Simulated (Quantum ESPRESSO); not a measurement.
The system is Fe2As.

```
As Fe
1.0
     3.62700    0.00000    0.00000
     0.00000    3.62700    0.00000
     0.00000    0.00000    5.97300
As Fe
2 4
Direct
  0.50000 0.00000 0.26500
  0.00000 0.50000 0.73500
  0.50000 0.00000 0.67000
  0.00000 0.50000 0.33000
  0.50000 0.50000 0.00000
  0.00000 0.00000 0.00000
```

Base run:

```yaml
Program: Quantum ESPRESSO 7.5
Functional: PBE
Potentials_or_basis: GBRV 1.5 PBE
Cutoff: 612 eV
Density_cutoff: 4898 eV
k_mesh: 7 × 7 × 5
Occupations: fermi-dirac, width 0.05 eV
Spin: collinear spin, ferromagnetic start
Starting_moments: "[0.0, 0.0, 3.0, 3.0, 3.0, 3.0] μB"
```

Its results: band gap on the k mesh none (metal or under the smearing width); pressure -3.0 GPa; net moment 6.71 μB per cell; site moments As -0.06; Fe +2.38, +1.07 μB; largest force 0.300 eV/Å.

Task: The run is repeated on the same cell with these changes: functional from PBE to PBEsol; potentials or basis from GBRV 1.5 PBE to GBRV 1.5 PBEsol. What comes out?

Result: Band gap on the k mesh none (metal or under the smearing width); pressure -10.5 GPa; net moment 6.69 μB per cell; site moments As -0.05; Fe +2.36, +1.05 μB; largest force 0.368 eV/Å.

Caveats: only a ferromagnetic start was run, and an antiferromagnetic order may lie lower in energy.

Wall-clock times with 6 atoms in the input: PBE band structure, 6.3 min; PBEsol band structure, 6.3 min. They ran on 2 MPI ranks of Arm Neoverse V1. This isn't a like-for-like benchmark. The hosts were shared with other jobs, which can slow a run.
